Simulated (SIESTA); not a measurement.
# In2Te3 under changes of volume

One of the cells (38.702 Å³/atom); the others are scaled copies at fixed shape and fractional positions:

```
Te In
1.0
    -2.23709    6.70678    3.22436
     2.23709   -6.70678    3.22436
     2.23709    6.70678   -3.22436
Te In
3 2
Direct
  0.37098 0.02343 0.34755
  0.97318 0.97318 0.00000
  0.67588 0.02343 0.65245
  0.07875 0.24005 0.83869
  0.40136 0.24005 0.16131
```

The cell is a database's computed one.

* Program: SIESTA 5.4.2
* Functional: LDA
* Potentials or basis: PseudoDojo 0.4 standard (LDA files)
* Basis: DZP (energy shift 0.003 Ry; two zetas on semicore shells)
* Grid cutoff: 500 Ry
* Energy shift: 0.003 Ry
* k mesh: 5 × 5 × 5
* Occupations: fermi-dirac, width 0.05 eV
* Spin: no spin polarisation

| volume (Å³/atom) | energy over the lowest point (meV/atom) | pressure (GPa) | largest force (eV/Å) |
| --- | --- | --- | --- |
| 36.380 | 0.00 | -0.7 | 0.353 |
| 37.154 | 5.23 | -1.5 | 0.193 |
| 37.928 | 14.02 | -2.2 | 0.048 |
| 38.702 | 25.96 | -2.8 | 0.086 |
| 39.476 | ? | ? | ? |
| 40.250 | 57.77 | -3.8 | 0.315 |
| 41.024 | 76.99 | -4.2 | 0.413 |

Task: What does the run at 39.476 Å³/atom give?

Result: Energy over the lowest point 40.66 meV/atom; pressure -3.3 GPa; largest force 0.206 eV/Å.

Worked out: A Birch-Murnaghan fit of order 3 (a polynomial in V^(-2/3)) to the other rows has its minimum at 35.79 Å³/atom, just outside them, with B0 = V·E''(V) = 43 GPa and B' = 5.0 at fixed shape and positions, which overstates the stiffness. It gives 40.66 meV/atom at 39.476 Å³/atom, against the run's 40.66, and -dE/dV = -3.3 GPa, against -3.3.

Energies are extrapolated to zero smearing.

Caveats: the basis of atomic orbitals isn't converged, which shifts pressures, moduli and gaps.

Time and hardware: 7 timed runs behind this (LDA single point; inputs of 5 atoms) took 73 to 82 s of wall time each (median 79 s), on one thread of Intel Xeon 6975P-C (Granite Rapids). Launch command of the longest: `siesta < In2Te3.fdf > In2Te3.out 2>&1`. The hosts were shared, so the times are rough.
